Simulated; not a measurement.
## BaO under changes of volume

One of the cells (20.797 Å³/atom); the others are scaled copies at fixed shape and fractional positions:

```xyz
2
Lattice="0.0000 2.7500 2.7500 2.7500 0.0000 2.7500 2.7500 2.7500 0.0000" Properties=species:S:1:pos:R:3 pbc="T T T"
Ba    0.0000    0.0000    0.0000
O     2.7500    2.7500    2.7500
```

| Quantity | Value |
| --- | --- |
| Program | unnamed code |
| Functional | LDA |
| Potentials or basis | built-in PAW |
| Cutoff | 420 eV (not typed: the program's choice for these potentials) |
| k mesh | 8 × 8 × 8 |
| Occupations | fermi-dirac, width 0.05 eV |
| Spin | no spin polarisation |

| volume (Å³/atom) | energy over the lowest point (meV/atom) | pressure (GPa) | gap on the mesh (eV) |
| --- | --- | --- | --- |
| 19.549 | 3.56 | 2.3 | 1.57 |
| 19.965 | 0.00 | 0.4 | 1.67 |
| 20.381 | 1.27 | -1.3 | 1.75 |
| 20.797 | 6.80 | -2.9 | 1.83 |
| 21.213 | 16.03 | -4.2 | 1.90 |
| 21.629 | 28.60 | -5.5 | 1.97 |
| 22.045 | ? | ? | ? |

Question: What does the run at 22.045 Å³/atom give?

Answer: Energy over the lowest point 44.22 meV/atom; pressure -6.5 GPa; gap on the mesh 2.03 eV.

Worked out: A Birch-Murnaghan fit of order 3 (a polynomial in V^(-2/3)) to the other rows has its minimum at 20.06 Å³/atom with B0 = V·E''(V) = 87 GPa and B' = 5.1. It gives 44.05 meV/atom at 22.045 Å³/atom, against the run's 44.22, and -dE/dV = -6.5 GPa, against -6.5. A parabola through the other rows of the gap, of slope 3.03 eV per unit of ln V (its deformation potential) there, extrapolates to 2.03 eV, against the run's 2.03.

Energies are extrapolated to zero smearing.

Caveats: spin-orbit coupling is left out, which moves the levels of the heavy elements; the PAW data sets come from PBE, with cores solved anew for the run's functional, which leaves a small shift of forces and pressure.

A mesh can miss the band edges.

Run times: 7 timed runs behind this (LDA single point; inputs of 2 atoms) took 1.1 to 1.2 s of wall time each (median 1.1 s), on 2 threads of AMD EPYC 7R43 (Zen 3). Launch command: `dft run input.yaml --threads 2 --pin off --max-ram 5632MiB --backend cpu --events-out ev --progress --plain --runs-dir out`. The hosts were shared, and the program was a development build.
